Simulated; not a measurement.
# LaTe under changes of volume

One of the cells (33.324 Å³/atom); the others are scaled copies at fixed shape and fractional positions:

```
La Te
1.0
     0.00000    3.21800    3.21800
     3.21800    0.00000    3.21800
     3.21800    3.21800    0.00000
La Te
1 1
Direct
  0.00000 0.00000 0.00000
  0.50000 0.50000 0.50000
```

| Quantity | Value |
| --- | --- |
| Program | unnamed code |
| Functional | PBE |
| Potentials or basis | built-in PAW |
| Cutoff | 420 eV (not typed: the program's choice for these potentials) |
| k mesh | 7 × 7 × 7 |
| Occupations | fermi-dirac, width 0.05 eV |
| Spin | no spin polarisation |

```tsv
volume (Å³/atom)	energy over the lowest point (meV/atom)	pressure (GPa)
31.325	?	?
31.991	25.79	4.1
32.658	11.73	2.7
33.324	3.33	1.4
33.991	0.00	0.3
34.657	1.23	-0.8
35.324	6.54	-1.7
```

What does the run at 31.325 Å³/atom give?

Energy over the lowest point 46.16 meV/atom; pressure 5.7 GPa.

Worked out: A Birch-Murnaghan fit of order 3 (a polynomial in V^(-2/3)) to the other rows has its minimum at 34.13 Å³/atom with B0 = V·E''(V) = 55 GPa and B' = 4.5. It gives 46.14 meV/atom at 31.325 Å³/atom, against the run's 46.16, and -dE/dV = 5.7 GPa, against 5.7.

Energies are extrapolated to zero smearing.

Timing: 7 timed runs behind this (PBE single point; inputs of 2 atoms) took 1.2 to 2 s of wall time each (median 1.5 s), on one thread of Intel Xeon at 2.3 GHz. Launch command: `dft run input.yaml --threads 1 --pin off --max-ram 3584MiB --backend cpu --events-out ev --progress --plain --runs-dir out`. The hosts were shared, and the program was a development build.
